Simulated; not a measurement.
# Relaxation of SnAs

The calculation used DFT PBEsol, scalar-relativistic, plane waves, PAW. Run with 420 eV cutoff, 12×12×12 k-mesh, Gaussian smearing of 0.10 eV, no spin polarisation.

What was changed in SbAs: Sb → Sn on all its sites, cell and atoms relaxed.

A cell with an odd number of electrons and no spin polarisation is a metal by construction and may be lower with spin.

Command:

```bash
dft run input.yaml --threads 1 --pin off --max-ram 2560MiB --backend cpu --events-out ev --progress --plain --runs-dir out
```

Input:

```yaml
crystal:
  lattice:
    - [2.0376766221, 1.1764531463, 3.3272223281]
    - [-2.0376766221, 1.1764531463, 3.3272223281]
    - [0.0, -2.3529062926, 3.3272223281]
  atoms:
    - { symbol: Sn, position: [0.5, 0.5, 0.5] }
    - { symbol: As, position: [0.0, 0.0, 0.0] }
basis:
  ecutwfc: 420
kpoints:
  mp_grid: { grid: [12, 12, 12] }
hamiltonian:
  xc: pbesol
scf:
  occupations: { method: gaussian, width: 0.1 }
output:
  forces: true
  stress: true
  eigenvalues: true
relax:
  adjacent_minimum: "off"
  f_tol: 0.01
  max_steps: 60
  cell: { stress_tol: 0.1 }
```

F is the free energy. Steps run on the plane waves of an earlier cell, but the last one, and at times one on the way, on a freshly chosen basis, so a repeated geometry can differ a little in energy.

Steps:

| step | F − F(1) (eV) | largest force component (eV/Å) | V (Å³/atom) | P (GPa) |
| --- | --- | --- | --- | --- |
| 1 | 0.0000 | 0.000 | 23.928 | -1.84 |
| 2 | -0.0024 | 0.000 | 22.773 | 1.76 |
| 3 | -0.0077 | 0.000 | 23.323 | -0.09 |
| 4 | -0.0074 | 0.000 | 23.323 | -0.09 |

Relaxed structure:

```cif
data_structure
_symmetry_space_group_name_H-M 'P 1'
_symmetry_Int_Tables_number 1
_cell_length_a 4.0406
_cell_length_b 4.0406
_cell_length_c 4.0406
_cell_angle_alpha 60.000
_cell_angle_beta 60.000
_cell_angle_gamma 60.000
_cell_volume 46.65
loop_
_atom_site_label
_atom_site_type_symbol
_atom_site_fract_x
_atom_site_fract_y
_atom_site_fract_z
_atom_site_occupancy
Sn1 Sn 0.50000 0.50000 0.50000 1
As1 As 0.00000 0.00000 0.00000 1
```

Symmetry: Fm-3m, No. 225, cubic system. The conventional cell has a = 5.714 Å, b = 5.714 Å, c = 5.714 Å, α = 90.00°, β = 90.00°, γ = 90.00°. Sn (site symmetry m-3m) is surrounded by 6 As at 2.86 Å. Around As (site symmetry m-3m) lie 6 Sn at 2.86 Å.

The run converged. Time: 36 s on 1 thread of Arm Neoverse V1 (shared host), peak memory 0.45 GiB.